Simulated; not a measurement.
BaO2 under changes of volume

One of the cells (16.328 Å³/atom); the others are scaled copies at fixed shape and fractional positions:

```
CELL_PARAMETERS angstrom
-1.90080 1.90080 3.38930
1.90080 -1.90080 3.38930
1.90080 1.90080 -3.38930
ATOMIC_POSITIONS crystal
Ba 0.00000 0.00000 0.00000
O 0.60930 0.60930 0.00000
O 0.39070 0.39070 0.00000
```

```yaml
Program: an electronic-structure code
Functional: LDA
Potentials_or_basis: built-in PAW
Cutoff: "420 eV (not typed: the program's choice for these potentials)"
k_mesh: 10 × 10 × 10
Occupations: fermi-dirac, width 0.05 eV
Spin: no spin polarisation
```

```tsv
volume (Å³/atom)	energy over the lowest point (meV/atom)	pressure (GPa)	gap on the mesh (eV)	largest force (eV/Å)
15.348	0.00	0.5	1.94	0.023
15.674	1.22	-1.7	1.98	0.220
16.001	6.57	-3.5	2.02	0.404
16.328	15.51	-5.2	2.05	0.576
16.654	27.70	-6.7	2.08	0.737
16.981	?	?	?	?
17.307	60.20	-9.2	2.14	1.027
```

What does the run at 16.981 Å³/atom give?

Energy over the lowest point 42.69 meV/atom; pressure -8.0 GPa; gap on the mesh 2.11 eV; largest force 0.887 eV/Å.

Worked out: A Birch-Murnaghan fit of order 3 (a polynomial in V^(-2/3)) to the other rows has its minimum at 15.42 Å³/atom with B0 = V·E''(V) = 105 GPa and B' = 4.8 at fixed shape and positions, which overstates the stiffness. It gives 42.72 meV/atom at 16.981 Å³/atom, against the run's 42.69, and -dE/dV = -8.0 GPa, against -8.0. A straight line through the other rows of the gap, of slope 1.65 eV per unit of ln V (its deformation potential), gives 2.11 eV, against the run's 2.11.

Energies are extrapolated to zero smearing.

Caveats: spin-orbit coupling is left out, which moves the levels of the heavy elements; the PAW data sets come from PBE, with cores solved anew for the run's functional, which leaves a small shift of forces and pressure; forces of over 1 eV/Å show positions far from the minimum, so gaps and moduli don't describe the material at rest (some runs).

A mesh can miss the band edges.

Cost: 7 timed runs behind this (LDA single point; inputs of 3 atoms) took 2.5 to 3.7 s of wall time each (median 3.4 s), on 2 threads of AMD EPYC 7R43 (Zen 3). Launch command: `dft run input.yaml --threads 2 --pin off --max-ram 5632MiB --backend cpu --events-out ev --progress --plain --runs-dir out`. The hosts were shared, and the program was a development build.
